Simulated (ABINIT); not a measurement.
Input of an ABINIT 10.8.3 (patched build) run:

Contents of run.abi:

```
# Pseudopotentials
pp_dirpath "./"
pseudos "Rb.GGA_PBE-JTH.xml, Cl.GGA_PBE-JTH.xml"

# Structure
acell 7.4379062985 7.4379062985 7.4379062985
rprim
     1.0000000000     0.0000000000     0.0000000000
     0.0000000000     1.0000000000     0.0000000000
     0.0000000000     0.0000000000     1.0000000000
ntypat 2
znucl 37 17
natom 2
typat 1 2
xred
     0.0069140000     0.0100370000    -0.0059130000
     0.5076810000     0.5146940000     0.5112470000
chkprim 0
chksymtnons 0
tolsym 1.0e-6

# Plane-wave basis
ecut 680.284656 eV
pawecutdg 47.0

# k points
kptopt 1
ngkpt 7 7 7
nshiftk 1
shiftk 0.0 0.0 0.0

# Exchange and correlation
ixc 11

# Bands and occupations
nband 12
occopt 3
tsmear 0.05 eV

# SCF cycle
nstep 100
tolvrs 1.0e-9

# Output
iomode 3
prtwf 0
prteig 0
prtebands 0
enunit 2
prtden 1
prtvha 1
prtvclmb 1
prtpot 1
```

Potentials or basis: JTH PAW PBE v2.0.

Launch:

```bash
$ abinit run.abi > log 2>&1
```

(1) Estimate the largest force.

(2) What does it give for the pressure?

Results:

(1) 0.080 eV/Å.

(2) 1.1 GPa.

Timing: the PBE single point behind this (2 atoms in its input) took 1.9 min (wall time) on one thread of Arm Neoverse V2. The host was shared with other jobs.
